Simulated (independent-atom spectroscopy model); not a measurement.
## Electron backscattering and penetration of Hg₃Bi₂S₂Cl₈

Material: Hg₃Bi₂S₂Cl₈, density 5.735 g/cm³ (from a cell in the Crystallography Open Database). Simulated by single-scattering Monte Carlo in a thick homogeneous target (6000 tracks per energy, so values carry statistical noise): Dirac partial-wave elastic cross sections of free atoms and continuous slowing down by the Joy-Luo formula, without straggling or secondary electrons. Tracks are followed down to 3 % of the beam energy or 100 eV, whichever is larger.

Beam tilt 0° from the normal.

| beam (keV) | backscatter coefficient | mean exit energy / beam energy | depth holding 99 % of tracks (nm) | median deposition depth (nm) | radius holding 90 % of exits (nm) |
| --- | --- | --- | --- | --- | --- |
| 2 | 0.36 | 0.71 | 60 | 17 | 26 |
| 15 | 0.41 | 0.74 | 1100 | 320 | 570 |
| 20 | 0.42 | 0.74 | 1700 | 500 | 880 |

Run: 0.88 s of CPU time on 1 thread of Intel(R) Xeon(R) Processor @ 2.60GHz (shared host), peak memory 0.87 GiB.
